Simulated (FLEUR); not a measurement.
# AlRh (Pm-3m) in FLEUR: notebook

The runs below take AlRh through band structure, equation of state, with r2SCAN.

Program: FLEUR MaX-R8.1 (later development tree). These are calculated values, not measurements. Logs are shortened: lines on timing, memory, paths and dates and some standing lists are left out, and cuts for length are marked.

## (1) The crystal as given

The structure is cubic, space group Pm-3m (No. 221). Conventional cell: a = 2.977 Å, b = 2.977 Å, c = 2.977 Å, α = 90.00°, β = 90.00°, γ = 90.00°. Rh (site symmetry m-3m) is surrounded by 8 Al at 2.58 Å. Al (site symmetry m-3m) is surrounded by 8 Rh at 2.58 Å.

The cell comes from a database or a generator and needn't be the stable form of this composition.

## (2) Band structure, r2SCAN

Input file inp.xml:

```xml
<?xml version="1.0" encoding="UTF-8" standalone="no"?>
<fleurInput fleurInputVersion="0.39">
   <comment>
      AlRh                                                                                                
   </comment>
   <calculationSetup>
      <cutoffs Kmax="5.08" Gmax="15.7" GmaxXC="15.7" numbands="0"/>
      <scfLoop itmax="80" minDistance="0.0001" maxIterBroyd="30" imix="Anderson" alpha="0.05" precondParam="0.0" spinf="2.0" sdNocoIR="T"/>
      <coreElectrons ctail="F" frcor="F" kcrel="0" coretail_lmax="0"/>
      <xcFunctional name="LibXC" relativisticCorrections="F">
         <LibXCName exchange="mgga_x_r2scan" correlation="mgga_c_r2scan"/>
         <AuxGGA exchange="117" correlation="130"/>
      </xcFunctional>
      <magnetism jspins="1"/>
      <soc l_soc="F" theta="0.0" phi="0.0" spav="F"/>
      <expertModes spex="0" secvar="F"/>
      <geometryOptimization l_f="F" forcealpha="1.0" forcemix="BFGS" epsdisp="0.00001" epsforce="0.00001"/>
      <ldaU l_linMix="F" mixParam="0.05" spinf="1.0"/>
   </calculationSetup>
   <cell>
      <bzIntegration valenceElectrons="28.0" mode="hist" fermiSmearingEnergy="0.00183747">
         <kPointListSelection listName="default-1"/>
         <!-- k-points included here -->
         <xi:include xmlns:xi="http://www.w3.org/2001/XInclude" href="kpts.xml"> </xi:include>
      </bzIntegration>
      <!-- symmetry operations included here -->
[... 35 lines left out ...]
         </electronConfig>
         <energyParameters s="3" p="3" d="3" f="4"/>
         <lo type="SCLO" l="0" n="2" eDeriv="0"/>
         <lo type="SCLO" l="1" n="2" eDeriv="0"/>
         <lo type="SCLO" l="2" n="3" eDeriv="2"/>
         <lo type="SCLO" l="3" n="4" eDeriv="2"/>
      </species>
   </atomSpecies>
   <atomGroups>
      <atomGroup species="Rhodium (Rh)">
         <relPos label="                   1">1.000/2.000 1.000/2.000 1.000/2.000</relPos>
         <force calculate="T" relaxXYZ="TTT"/>
      </atomGroup>
      <atomGroup species="Aluminum (Al)">
         <relPos label="                   2">.0000000000 .0000000000 .0000000000</relPos>
         <force calculate="T" relaxXYZ="TTT"/>
      </atomGroup>
   </atomGroups>
   <output dos="F" band="F" slice="F">
      <checks vchk="F" cdinf="F"/>
      <bandDOS minEnergy="-.5*Htr" maxEnergy="0.5*Htr" sigma="0.015" storeEVData="T"/>
      <vacuumDOS vacdos="F" integ="F" star="F" nstars="0" locx1="0.0" locy1="0.0" locx2="0.0" locy2="0.0" nstm="0" tworkf="0.0"/>
      <unfoldingBand unfoldBand="F" supercellX="1" supercellY="1" supercellZ="1"/>
      <plotting iplot="0" polar="F">
         <plot TwoD="T" vec1="  1.0  0.0  0.0" vec2="  0.0  1.0  0.0" vec3="  0.0  0.0  1.0" zero="  0.0  0.0  0.0" file="plot"/>
      </plotting>
      <chargeDensitySlicing numkpt="0" minEigenval="0.0" maxEigenval="0.0" nnne="0" pallst="F"/>
      <specialOutput eonly="F"/>
      <moessbauerParams electricFieldGradient="T" isomerShift="T" coreHyperfine="T" valenceHyperfine="T"/>
      <magneticCircularDichroism mcd="F" energyLo="-10.0" energyUp="0.0"/>
   </output>
  <!-- We include the file relax.xml here to enable relaxations (see documentation) -->
  <xi:include xmlns:xi="http://www.w3.org/2001/XInclude" href="relax.xml"> <xi:fallback/> </xi:include>
</fleurInput>
```

Input file crystal.txt:

```
AlRh
&input cartesian=F /
2.9773224700  0.0000000000  0.0000000000
0.0000000000  2.9773224700  0.0000000000
0.0000000000  0.0000000000  2.9773224700
1.8897261246
1.0 1.0 1.0

2
45 0.5000000000  0.5000000000  0.5000000000
13 0.0000000000  0.0000000000  0.0000000000

&kpt div1=9 div2=9 div3=9 gamma=T /
```

Input file inp.xml (bands):

```
<?xml version="1.0" encoding="UTF-8" standalone="no"?>
<fleurInput fleurInputVersion="0.39">
   <comment>
      AlRh                                                                                                
   </comment>
   <calculationSetup>
      <cutoffs Kmax="5.08" Gmax="15.7" GmaxXC="15.7" numbands="0"/>
      <scfLoop itmax="80" minDistance="0.0001" maxIterBroyd="30" imix="Anderson" alpha="0.05" precondParam="0.0" spinf="2.0" sdNocoIR="T"/>
      <coreElectrons ctail="F" frcor="F" kcrel="0" coretail_lmax="0"/>
      <xcFunctional name="LibXC" relativisticCorrections="F">
         <LibXCName exchange="mgga_x_r2scan" correlation="mgga_c_r2scan"/>
         <AuxGGA exchange="117" correlation="130"/>
      </xcFunctional>
      <magnetism jspins="1"/>
      <soc l_soc="F" theta="0.0" phi="0.0" spav="F"/>
      <expertModes spex="0" secvar="F"/>
      <geometryOptimization l_f="F" forcealpha="1.0" forcemix="BFGS" epsdisp="0.00001" epsforce="0.00001"/>
      <ldaU l_linMix="F" mixParam="0.05" spinf="1.0"/>
   </calculationSetup>
   <cell>
      <bzIntegration valenceElectrons="28.0" mode="hist" fermiSmearingEnergy="0.00183747">
         <kPointListSelection listName="path-1"/>
         <!-- k-points included here -->
         <xi:include xmlns:xi="http://www.w3.org/2001/XInclude" href="kpts.xml"> </xi:include>
      </bzIntegration>
      <!-- symmetry operations included here -->
[... 35 lines left out ...]
         </electronConfig>
         <energyParameters s="3" p="3" d="3" f="4"/>
         <lo type="SCLO" l="0" n="2" eDeriv="0"/>
         <lo type="SCLO" l="1" n="2" eDeriv="0"/>
         <lo type="SCLO" l="2" n="3" eDeriv="2"/>
         <lo type="SCLO" l="3" n="4" eDeriv="2"/>
      </species>
   </atomSpecies>
   <atomGroups>
      <atomGroup species="Rhodium (Rh)">
         <relPos label="                   1">1.000/2.000 1.000/2.000 1.000/2.000</relPos>
         <force calculate="T" relaxXYZ="TTT"/>
      </atomGroup>
      <atomGroup species="Aluminum (Al)">
         <relPos label="                   2">.0000000000 .0000000000 .0000000000</relPos>
         <force calculate="T" relaxXYZ="TTT"/>
      </atomGroup>
   </atomGroups>
   <output dos="F" band="T" slice="F">
      <checks vchk="F" cdinf="F"/>
      <bandDOS minEnergy="-.5*Htr" maxEnergy="0.5*Htr" sigma="0.015" storeEVData="T"/>
      <vacuumDOS vacdos="F" integ="F" star="F" nstars="0" locx1="0.0" locy1="0.0" locx2="0.0" locy2="0.0" nstm="0" tworkf="0.0"/>
      <unfoldingBand unfoldBand="F" supercellX="1" supercellY="1" supercellZ="1"/>
      <plotting iplot="0" polar="F">
         <plot TwoD="T" vec1="  1.0  0.0  0.0" vec2="  0.0  1.0  0.0" vec3="  0.0  0.0  1.0" zero="  0.0  0.0  0.0" file="plot"/>
      </plotting>
      <chargeDensitySlicing numkpt="0" minEigenval="0.0" maxEigenval="0.0" nnne="0" pallst="F"/>
      <specialOutput eonly="F"/>
      <moessbauerParams electricFieldGradient="T" isomerShift="T" coreHyperfine="T" valenceHyperfine="T"/>
      <magneticCircularDichroism mcd="F" energyLo="-10.0" energyUp="0.0"/>
   </output>
  <!-- We include the file relax.xml here to enable relaxations (see documentation) -->
  <xi:include xmlns:xi="http://www.w3.org/2001/XInclude" href="relax.xml"> <xi:fallback/> </xi:include>
</fleurInput>
```

Potentials or basis: all-electron, FLAPW.

On the command line:

```
$ inpgen -f crystal.txt -profile fastHighL
$ # inp.xml edited to the form shown
$ fleur_MPI
$ fleur_MPI   # second run, on inp.xml (bands)
```

The log of the run:

```text
Welcome to FLEUR        (www.flapw.de)
      MaX-Release 8.1          (www.max-centre.eu)
 func_ids         498         497         498         497
 MetaGGA potential functional detected - V_tau will be computed
 Auxiliary Potential for radial basis: exchange=         117  correlation=         130
The functional 'Re-regularized SCAN exchange by Furness et al' is an exchange functional, it belongs to the 'MGGA' family and is defined in the reference(s):
[1] J. W. Furness, A. D. Kaplan, J. Ning, J. P. Perdew, and J. Sun.,  J. Phys. Chem. Lett. 11, 8208-8215 (2020)
[2] J. W. Furness, A. D. Kaplan, J. Ning, J. P. Perdew, and J. Sun.,  J. Phys. Chem. Lett. 11, 9248-9248 (2020)
The functional 'Re-regularized SCAN correlation by Furness et al' is a correlation functional, it belongs to the 'MGGA' family and is defined in the reference(s):
[1] J. W. Furness, A. D. Kaplan, J. Ning, J. P. Perdew, and J. Sun.,  J. Phys. Chem. Lett. 11, 8208-8215 (2020)
[2] J. W. Furness, A. D. Kaplan, J. Ning, J. P. Perdew, and J. Sun.,  J. Phys. Chem. Lett. 11, 9248-9248 (2020)
 Using same functional for VXC and EXC

 ========== k-point set info ==========
 Selected k-point list: default-1
 k-point list type: mesh
 9 x 9 x 9
 Number of k points: 35

 ------------Calculation Setup---------------------------
 Number of MPI-tasks      :            1
 Number of PE/node        :            1
 Number of OMP-threads    :            1
 Most efficient MPI parallelization for:
           1           5           7          35
 Additional eigenvalue parallelization possible
 Number of basis functions:          475
 Approximate size of matrices (H+S) per k-point:         0.003 GB
 --------------------------------------------------------
The functional 'Hammer, Hansen, and Norskov' is an exchange functional, it belongs to the 'GGA' family and is defined in the reference(s):
[1] B. Hammer, L. B. Hansen, and J. K. Nørskov.,  Phys. Rev. B 59, 7413 (1999)
The functional 'Perdew, Burke & Ernzerhof' is a correlation functional, it belongs to the 'GGA' family and is defined in the reference(s):
[1] J. P. Perdew, K. Burke, and M. Ernzerhof.,  Phys. Rev. Lett. 77, 3865 (1996)
[2] J. P. Perdew, K. Burke, and M. Ernzerhof.,  Phys. Rev. Lett. 78, 1396 (1997)
 Using same functional for VXC and EXC
 Using auxiliary GGA potential for the first iteration of MetaGGA calculation.
 Reset of history
 Reset of history
 Iteration:     1   Distance:      28.34231808 me/bohr^3
The functional 'Hammer, Hansen, and Norskov' is an exchange functional, it belongs to the 'GGA' family and is defined in the reference(s):
[1] B. Hammer, L. B. Hansen, and J. K. Nørskov.,  Phys. Rev. B 59, 7413 (1999)
The functional 'Perdew, Burke & Ernzerhof' is a correlation functional, it belongs to the 'GGA' family and is defined in the reference(s):
[1] J. P. Perdew, K. Burke, and M. Ernzerhof.,  Phys. Rev. Lett. 77, 3865 (1996)
[2] J. P. Perdew, K. Burke, and M. Ernzerhof.,  Phys. Rev. Lett. 78, 1396 (1997)
 Using same functional for VXC and EXC
 Iteration:     2   Distance:      26.01204122 me/bohr^3
The functional 'Hammer, Hansen, and Norskov' is an exchange functional, it belongs to the 'GGA' family and is defined in the reference(s):
[1] B. Hammer, L. B. Hansen, and J. K. Nørskov.,  Phys. Rev. B 59, 7413 (1999)
The functional 'Perdew, Burke & Ernzerhof' is a correlation functional, it belongs to the 'GGA' family and is defined in the reference(s):
[1] J. P. Perdew, K. Burke, and M. Ernzerhof.,  Phys. Rev. Lett. 77, 3865 (1996)
[2] J. P. Perdew, K. Burke, and M. Ernzerhof.,  Phys. Rev. Lett. 78, 1396 (1997)
 Using same functional for VXC and EXC
 Iteration:     3   Distance:      24.39605149 me/bohr^3
The functional 'Hammer, Hansen, and Norskov' is an exchange functional, it belongs to the 'GGA' family and is defined in the reference(s):
[1] B. Hammer, L. B. Hansen, and J. K. Nørskov.,  Phys. Rev. B 59, 7413 (1999)
The functional 'Perdew, Burke & Ernzerhof' is a correlation functional, it belongs to the 'GGA' family and is defined in the reference(s):
[1] J. P. Perdew, K. Burke, and M. Ernzerhof.,  Phys. Rev. Lett. 77, 3865 (1996)
[2] J. P. Perdew, K. Burke, and M. Ernzerhof.,  Phys. Rev. Lett. 78, 1396 (1997)
 Using same functional for VXC and EXC
 Iteration:     4   Distance:      12.36489482 me/bohr^3
The functional 'Hammer, Hansen, and Norskov' is an exchange functional, it belongs to the 'GGA' family and is defined in the reference(s):
[1] B. Hammer, L. B. Hansen, and J. K. Nørskov.,  Phys. Rev. B 59, 7413 (1999)
The functional 'Perdew, Burke & Ernzerhof' is a correlation functional, it belongs to the 'GGA' family and is defined in the reference(s):
[1] J. P. Perdew, K. Burke, and M. Ernzerhof.,  Phys. Rev. Lett. 77, 3865 (1996)
[2] J. P. Perdew, K. Burke, and M. Ernzerhof.,  Phys. Rev. Lett. 78, 1396 (1997)
 Using same functional for VXC and EXC
 Iteration:     5   Distance:       2.21024175 me/bohr^3
The functional 'Hammer, Hansen, and Norskov' is an exchange functional, it belongs to the 'GGA' family and is defined in the reference(s):
[1] B. Hammer, L. B. Hansen, and J. K. Nørskov.,  Phys. Rev. B 59, 7413 (1999)
The functional 'Perdew, Burke & Ernzerhof' is a correlation functional, it belongs to the 'GGA' family and is defined in the reference(s):
[1] J. P. Perdew, K. Burke, and M. Ernzerhof.,  Phys. Rev. Lett. 77, 3865 (1996)
[2] J. P. Perdew, K. Burke, and M. Ernzerhof.,  Phys. Rev. Lett. 78, 1396 (1997)
 Using same functional for VXC and EXC
 Iteration:     6   Distance:       0.80083142 me/bohr^3
The functional 'Hammer, Hansen, and Norskov' is an exchange functional, it belongs to the 'GGA' family and is defined in the reference(s):
[1] B. Hammer, L. B. Hansen, and J. K. Nørskov.,  Phys. Rev. B 59, 7413 (1999)
The functional 'Perdew, Burke & Ernzerhof' is a correlation functional, it belongs to the 'GGA' family and is defined in the reference(s):
[1] J. P. Perdew, K. Burke, and M. Ernzerhof.,  Phys. Rev. Lett. 77, 3865 (1996)
[2] J. P. Perdew, K. Burke, and M. Ernzerhof.,  Phys. Rev. Lett. 78, 1396 (1997)
 Using same functional for VXC and EXC
[... 19 lines left out ...]
[2] J. P. Perdew, K. Burke, and M. Ernzerhof.,  Phys. Rev. Lett. 78, 1396 (1997)
 Using same functional for VXC and EXC
 Iteration:    10   Distance:       0.03834293 me/bohr^3
The functional 'Hammer, Hansen, and Norskov' is an exchange functional, it belongs to the 'GGA' family and is defined in the reference(s):
[1] B. Hammer, L. B. Hansen, and J. K. Nørskov.,  Phys. Rev. B 59, 7413 (1999)
The functional 'Perdew, Burke & Ernzerhof' is a correlation functional, it belongs to the 'GGA' family and is defined in the reference(s):
[1] J. P. Perdew, K. Burke, and M. Ernzerhof.,  Phys. Rev. Lett. 77, 3865 (1996)
[2] J. P. Perdew, K. Burke, and M. Ernzerhof.,  Phys. Rev. Lett. 78, 1396 (1997)
 Using same functional for VXC and EXC
 Iteration:    11   Distance:       0.00362788 me/bohr^3
The functional 'Hammer, Hansen, and Norskov' is an exchange functional, it belongs to the 'GGA' family and is defined in the reference(s):
[1] B. Hammer, L. B. Hansen, and J. K. Nørskov.,  Phys. Rev. B 59, 7413 (1999)
The functional 'Perdew, Burke & Ernzerhof' is a correlation functional, it belongs to the 'GGA' family and is defined in the reference(s):
[1] J. P. Perdew, K. Burke, and M. Ernzerhof.,  Phys. Rev. Lett. 77, 3865 (1996)
[2] J. P. Perdew, K. Burke, and M. Ernzerhof.,  Phys. Rev. Lett. 78, 1396 (1997)
 Using same functional for VXC and EXC
 Iteration:    12   Distance:       0.00092570 me/bohr^3
The functional 'Hammer, Hansen, and Norskov' is an exchange functional, it belongs to the 'GGA' family and is defined in the reference(s):
[1] B. Hammer, L. B. Hansen, and J. K. Nørskov.,  Phys. Rev. B 59, 7413 (1999)
The functional 'Perdew, Burke & Ernzerhof' is a correlation functional, it belongs to the 'GGA' family and is defined in the reference(s):
[1] J. P. Perdew, K. Burke, and M. Ernzerhof.,  Phys. Rev. Lett. 77, 3865 (1996)
[2] J. P. Perdew, K. Burke, and M. Ernzerhof.,  Phys. Rev. Lett. 78, 1396 (1997)
 Using same functional for VXC and EXC
 Iteration:    13   Distance:       0.00072551 me/bohr^3
The functional 'Hammer, Hansen, and Norskov' is an exchange functional, it belongs to the 'GGA' family and is defined in the reference(s):
[1] B. Hammer, L. B. Hansen, and J. K. Nørskov.,  Phys. Rev. B 59, 7413 (1999)
The functional 'Perdew, Burke & Ernzerhof' is a correlation functional, it belongs to the 'GGA' family and is defined in the reference(s):
[1] J. P. Perdew, K. Burke, and M. Ernzerhof.,  Phys. Rev. Lett. 77, 3865 (1996)
[2] J. P. Perdew, K. Burke, and M. Ernzerhof.,  Phys. Rev. Lett. 78, 1396 (1997)
 Using same functional for VXC and EXC
 Iteration:    14   Distance:       0.00007844 me/bohr^3

 ********************************************************************
 Run finished successfully
 Stop message:
   all done
 ********************************************************************
```

Wall time 57 s (1 thread of Arm Neoverse V1, shared host); peak memory 0.08 GiB.

What came out:

| Property | Result |
| --- | --- |
| Free energy | -136830.2750 eV |
| Band gap along the path | none (metal or under the smearing width) |
| Valence electrons inside the program's atomic spheres | Rh 16.37; Al 8.80 (radii Rh 2.58, Al 1.93 bohr) |

Levels at the corners of the path, in eV from the Fermi level:
| point | band 11 | band 12 | band 13 | band 14 | band 15 | band 16 | band 17 | band 18 |
| --- | --- | --- | --- | --- | --- | --- | --- | --- |
| Γ | -5.14 | -1.80 | -1.80 | -1.80 | 5.49 | 5.49 | 5.49 | 10.05 |
| X | -4.38 | -3.37 | -3.37 | -1.59 | 0.40 | 6.97 | 10.58 | 10.58 |
| M | -3.00 | -3.00 | -2.67 | -2.67 | -0.47 | 3.77 | 4.83 | 10.70 |
| Γ | -5.14 | -1.80 | -1.80 | -1.80 | 5.49 | 5.49 | 5.49 | 10.05 |
| R | -6.21 | -0.39 | -0.39 | 2.40 | 3.05 | 3.05 | 3.05 | 7.08 |
| X | -4.38 | -3.37 | -3.37 | -1.59 | 0.40 | 6.97 | 10.58 | 10.58 |
| M | -3.00 | -3.00 | -2.67 | -2.67 | -0.47 | 3.77 | 4.83 | 10.70 |
| R | -6.21 | -0.39 | -0.39 | 2.40 | 3.05 | 3.05 | 3.05 | 7.08 |

Core levels (eV from the Fermi level):
```tsv
atom	levels
1 Rh	1s1/2 -23024.3, 2s1/2 -3334.2, 2p1/2 -3086.3, 2p3/2 -2941.7, 3s1/2 -592.9, 3p1/2 -495.9, 3p3/2 -471.1, 3d3/2 -299.6, 3d5/2 -294.7
2 Al	1s1/2 -1506.2
```

Caveat: the meta-GGA is that of a development version, with a GGA for the radial functions and cores and without core tails.

## (3) Equation of state, r2SCAN, 12.40 Å³/atom (volume scaled by 0.94)

Changes to inp.xml since step 2:

```diff
@@ -6,3 +6,3 @@
    <calculationSetup>
-      <cutoffs Kmax="5.08" Gmax="15.7" GmaxXC="15.7" numbands="0"/>
+      <cutoffs Kmax="5.21" Gmax="16.2" GmaxXC="16.2" numbands="0"/>
       <scfLoop itmax="80" minDistance="0.0001" maxIterBroyd="30" imix="Anderson" alpha="0.05" precondParam="0.0" spinf="2.0" sdNocoIR="T"/>
@@ -27,3 +27,3 @@
       <xi:include xmlns:xi="http://www.w3.org/2001/XInclude" href="sym.xml"> </xi:include>
-      <bulkLattice scale="1.0">
+      <bulkLattice scale="0.9795861087">
          <bravaisMatrix>
@@ -37,3 +37,3 @@
       <species name="Rhodium (Rh)" element="Rh" atomicNumber="45">
-         <mtSphere radius="2.58" gridPoints="853" logIncrement="0.015"/>
+         <mtSphere radius="2.5" gridPoints="853" logIncrement="0.015"/>
          <atomicCutoffs lmax="10" lnonsphr="10"/>
@@ -54,3 +54,3 @@
       <species name="Aluminum (Al)" element="Al" atomicNumber="13">
-         <mtSphere radius="1.93" gridPoints="639" logIncrement="0.018"/>
+         <mtSphere radius="1.88" gridPoints="639" logIncrement="0.018"/>
          <atomicCutoffs lmax="8" lnonsphr="8"/>
```

Potentials or basis: all-electron, FLAPW.

On the command line:

```
$ inpgen -f crystal.txt -profile fastHighL
$ # inp.xml edited to the form shown
$ fleur_MPI
```

Run time: 53 s. Hardware: 1 thread of Arm Neoverse V1, shared host; peak memory 0.08 GiB.

The run converged. Its results:

```yaml
Free_energy: -136830.2027 eV
Band_gap_on_the_k_mesh: none (metal or under the smearing width)
Valence_electrons_inside_the_program's_atomic_spheres: Rh 16.21; Al 8.76 (radii Rh 2.5, Al 1.88 bohr)
```

Caveat: the meta-GGA is that of a development version, with a GGA for the radial functions and cores and without core tails.

## (4) Equation of state, r2SCAN, 12.67 Å³/atom (volume scaled by 0.96)

Changes to inp.xml since step 3:

```diff
@@ -27,3 +27,3 @@
       <xi:include xmlns:xi="http://www.w3.org/2001/XInclude" href="sym.xml"> </xi:include>
-      <bulkLattice scale="0.9795861087">
+      <bulkLattice scale="0.9864848297">
          <bravaisMatrix>
```

On the command line:

```
$ inpgen -f crystal.txt -profile fastHighL
$ # inp.xml edited to the form shown
$ fleur_MPI
```

It took 61 s on 1 thread of Arm Neoverse V1, shared host; peak memory 0.08 GiB.

Results (log left out):

* Free energy: -136830.2443 eV
* Band gap on the k mesh: none (metal or under the smearing width)
* Valence electrons inside the program's atomic spheres: Rh 16.16; Al 8.74 (radii Rh 2.5, Al 1.88 bohr)

Caveat: the meta-GGA is that of a development version, with a GGA for the radial functions and cores and without core tails.

## (5) Equation of state, r2SCAN, 13.20 Å³/atom

Changes to inp.xml since step 4:

```diff
@@ -27,3 +27,3 @@
       <xi:include xmlns:xi="http://www.w3.org/2001/XInclude" href="sym.xml"> </xi:include>
-      <bulkLattice scale="0.9864848297">
+      <bulkLattice scale="1.0000000000">
          <bravaisMatrix>
```

On the command line:

```
$ inpgen -f crystal.txt -profile fastHighL
$ # inp.xml edited to the form shown
$ fleur_MPI
```

It took 61 s on 1 thread of Arm Neoverse V1, shared host; peak memory 0.08 GiB.

It converged, with:

```yaml
Free_energy: -136830.2764 eV
Band_gap_on_the_k_mesh: none (metal or under the smearing width)
Valence_electrons_inside_the_program's_atomic_spheres: Rh 16.08; Al 8.71 (radii Rh 2.5, Al 1.88 bohr)
```

Caveat: the meta-GGA is that of a development version, with a GGA for the radial functions and cores and without core tails.

(Part 1 of 2 ends here.)
